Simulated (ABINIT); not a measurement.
Crystal: HgS.

```
Hg S
1.0
     0.00000    2.92585    2.92585
     2.92585    0.00000    2.92585
     2.92585    2.92585    0.00000
Hg S
1 1
Direct
  0.00000 0.00000 0.00000
  0.75000 0.75000 0.75000
```

Measurements of this composition are mostly on another form, of space group No. 152.

Base run:

```yaml
Program: ABINIT 10.8.3 (patched build)
Functional: SCAN
Potentials_or_basis: JTH PAW PBE v2.0
Cutoff: 653 eV
k_mesh: 8 × 8 × 8
Occupations: fermi-dirac, width 0.05 eV
Spin: no spin polarisation
```

Its results: band gap on the k mesh none (metal or under the smearing width); pressure 1.6 GPa.

**Question.** After a change of settings the same cell gave: band gap on the k mesh none (metal or under the smearing width); pressure 6.0 GPa. Which change was it?
A. functional from SCAN to BLYP
B. functional from SCAN to revPBE
C. functional from SCAN to WC
D. functional from SCAN to PBEsol

**Answer.** B.

Caveats: the PAW data sets were made with another functional, which shifts forces and pressure a little; spin-orbit coupling is left out, which moves the levels of the heavy elements.

Runs at the PBE level aren't shown here.

Cost: 10 timed runs behind this (inputs of 2 atoms) took 2.9 to 11 min of wall time each (median 3.1 min), on one thread of Intel Xeon Platinum 8375C (Ice Lake). For example: WC band structure, 3 min; SCAN band structure, 9 min. The times give a sense of scale, and aren't a controlled comparison. The hosts were shared with other jobs, which can slow a run.
